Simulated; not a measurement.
## Equilibrium volume of Ge by functional

```
Ge
1.0
     0.00000    2.83743    2.83743
     2.83743    0.00000    2.83743
     2.83743    2.83743    0.00000
Ge
2
Direct
  0.00000 0.00000 0.00000
  0.25000 0.25000 0.25000
```

The cell is the one relaxed in the Materials Project (mp-32), not relaxed further here; entries there can be hypothetical.

All-electron LAPW, scalar-relativistic.

The runs use a Γ-centred 11×11×11 k mesh, Fermi–Dirac smearing of 0.05 eV, basis error target 1 meV/atom, no spin polarisation.

With r²SCAN, a Birch–Murnaghan fit over five volumes gives V0 = 22.86 Å³/atom, B0 = 71.0 GPa and B0′ = 4.93. At the listed cell (22.84 Å³/atom) the functionals give these pressures:

```json
{"functional": "r²SCAN", "P (GPa)": "0.06"}
{"functional": "LDA", "P (GPa)": "-1.84"}
{"functional": "PBEsol", "P (GPa)": "0.04"}
{"functional": "PBE", "P (GPa)": "2.98"}
```

Task: Taking the stiffness at this cell, B = B0 + B0′P = 71.3 GPa, to hold for all functionals, estimate each one's zero-pressure volume for this shape.

Result: Murnaghan's form from the cell, V0 = V (1 − B0′P/B)^(−1/B0′), gives LDA 22.29, PBEsol 22.86, PBE 23.94 Å³/atom, against 22.86 for r²SCAN; in length, LDA -0.8 %, PBEsol 0.0 %, PBE +1.5 % from r²SCAN. Each functional's own stiffness differs, by 20 to 30 % at times, and the shifts of volume are uncertain by as much.

Timing: 8 timed runs behind this (inputs of 2 atoms) needed 19 to 26 s of wall time each (median 21 s), on one thread (processor not recorded). The program was a development build.
